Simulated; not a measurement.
Runs of the program on YSb. It takes space group Fm-3m (No. 225, cubic). Conventional cell: a = 6.190 Å, b = 6.190 Å, c = 6.190 Å, α = 90.00°, β = 90.00°, γ = 90.00°. Around Sb (site symmetry m-3m) lie 6 Y at 3.10 Å. Around Y (site symmetry m-3m) lie 6 Sb at 3.10 Å.

| task | level | potentials or basis | k mesh | cutoff (eV) | basis error allowed | gap on the mesh (eV) | pressure (GPa) | V0 of scaled cells (Å³/atom) | B0 (GPa) |
| --- | --- | --- | --- | --- | --- | --- | --- | --- | --- |
| phonons | PBEsol | all-electron LAPW, scalar-relativistic | 8 × 8 × 8 | 195 | 0.001 eV/atom | none | - | - | - |
| equation of state | r2SCAN | all-electron LAPW, scalar-relativistic | 8 × 8 × 8 | - | 0.001 eV/atom | - | - | (a) | 63 |
| single point | PBE0 | all-electron PAW datasets made for the crystal | 6 × 6 × 6 | 270 | - | none | 0.1 | - | - |
| single point | HSE06 | all-electron PAW datasets made for the crystal | 6 × 6 × 6 | 270 | - | none | 0.1 | - | - |
| equation of state | PBEsol | all-electron LAPW, scalar-relativistic | 8 × 8 × 8 | - | 0.0005 eV/atom | - | - | 28.63 | 66 |

Alike in all rows: no spin polarisation; cell as given; smearing fermi-dirac 0.05 eV.

Q: Fill in the values left out.

A: (a) 29.93.

Caveats: the k mesh is thin for a metal, which can move the energy by tens of meV per atom (some runs); a metal's response needs a denser mesh (some runs).

A k mesh can miss the band edges, and the runs leave out spin-orbit coupling on Sb, Y.

A gap of «none» marks a metal or a gap under the smearing width.

The runs don't all hold the same shells in valence.

Wall-clock times: PBEsol phonon run, 24 s on one thread; PBEsol equation of state (2 atoms), 72 s on one thread; r2SCAN equation of state (2 atoms), 88 s on one thread; PBE0 single point (2 atoms), 3.8 min on 2 threads; HSE06 single point (2 atoms), 4.9 min on 2 threads. They ran on various AMD EPYC, Arm Neoverse and Intel Xeon processors. The times give a sense of scale, and aren't a controlled comparison. The hosts were shared, and the program was a development build.
